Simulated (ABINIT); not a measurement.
Crystal: ZrO2.

```
Zr O
1.0
     0.00000    2.54507    2.54507
     2.54507    0.00000    2.54507
     2.54507    2.54507    0.00000
Zr O
1 2
Cartesian
  0.0000 0.0000 0.0000
  3.8176 3.8176 3.8176
  1.2725 1.2725 1.2725
```

Measurements of this composition are mostly on another form, of space group No. 14.

| Property | Result |
| --- | --- |
| Program | ABINIT 10.8.3 (patched build) |
| Task | single point |
| Functional | PBE |
| Potentials or basis | JTH PAW PBE v2.0 |
| Cutoff | 626 eV |
| k mesh | 9 × 9 × 9 |
| Occupations | fermi-dirac, width 0.05 eV |
| Spin | no spin polarisation |

On this cell: pressure 3.1 GPa; largest force zero by symmetry; band gap on the k mesh 3.40 eV, indirect (least direct gap 3.89 eV).

The same run follows on a disturbed copy (atoms moved at random, drawn with an rms of 0.05 Å):

```
CELL_PARAMETERS angstrom
0.00000 2.54507 2.54507
2.54507 0.00000 2.54507
2.54507 2.54507 0.00000
ATOMIC_POSITIONS crystal
Zr 0.98815 0.99609 0.01853
O 0.75562 0.75533 0.73416
O 0.25432 0.26090 0.23340
```

Task: What changes?

Result: The energy moves by +9.4 meV/atom; pressure 4.2 GPa; largest force 0.546 eV/Å; band gap on the k mesh 3.48 eV, indirect (least direct gap 3.92 eV).

Forces in eV/Å, atoms in the order of the input:
```
Zr  -0.287 -0.248  0.393
O    0.325  0.159 -0.148
O   -0.038  0.089 -0.244
```

Stress tensor (GPa, compression positive):
```
 4.21  0.05 -0.46
 0.05  4.21 -0.90
-0.46 -0.90  4.18
```

Caveats: an odd mesh through Γ misses points on the zone boundary, where band edges often lie.

Time and hardware: of two timed runs behind this (PBE single point; inputs of 3 atoms), the shorter took 26 s of wall time and the longer 4.1 min, on one thread of Arm Neoverse V1. Launch command: `abinit run.abi > log 2>&1`. The hosts were shared, so the times are rough.
